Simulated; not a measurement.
**LuVO₄: field gradients at two levels of theory**

Cell: a COD entry (listed for 973 K), ions relaxed with PBE at fixed cell.

Space group I4_1/amd:1 (No. 141); a = 7.0395, c = 6.2796 Å.

```csv
site,Wyckoff,site symmetry,x,y,z
Lu,4a,-4m2,0.0000,0.5000,0.2500
V,4b,-4m2,0.0000,0.0000,0.5000
O,16h,.m.,0.0000,0.1874,0.3253
```

One atom of each set is listed; the run and its k-mesh use a cell of 12 atoms with edges of 5.89, 5.89, 5.89 Å.

First run. Level of theory: DFT, PBE, plane waves and PAW, scalar-relativistic, 420 eV cutoff, Γ-centred 5×5×5 k-points, Fermi–Dirac smearing 0.02 eV.

```
site  V_zz (10²¹ V/m²)     η
  Lu             14.36  0.00
   V             -3.42  0.00
   O             -2.02  0.89
```

Second run. The same atoms and settings, except that the functional is r2SCAN and the cutoff is 500 eV.

Q: What does the second run give?

A: 

```tsv
site	V_zz	η	change of V_zz
Lu	14.52	0.00	+0.16
V	-3.54	0.00	-0.12
O	2.16	0.87	–
```

The largest change of V_zz along a kept axis is on Lu, from 14.36 to 14.52. In per cent, |V_zz| changes by +1 on Lu, +4 on V (all sites that start above 0.5, bar those whose gradient vanishes or changes sign or whose main axis turns by over 40°). On O the largest principal value lies along another axis in the second run, so the two V_zz can't be compared directly.

Without spin–orbit coupling the gradients at and beside Lu can be off by some per cent, at some sites by more.
For the second run: At this cell the principal stresses reach 5 GPa in size with r2SCAN, which can matter for small gradients. The largest force is 0.3 eV/Å, so the atoms aren't at the calculated equilibrium and relaxing them would move these values.

Run times: of two timed runs behind this (inputs of 12 atoms), the shorter took 22 s of wall time and the longer 30 s, on one thread of Intel Xeon 6975P-C (Granite Rapids). Launch command: `dft run input.yaml --threads 1 --pin off --max-ram 2560MiB --backend cpu --events-out ev --progress --plain --runs-dir out`. The hosts were shared with other jobs. The program was a development build.
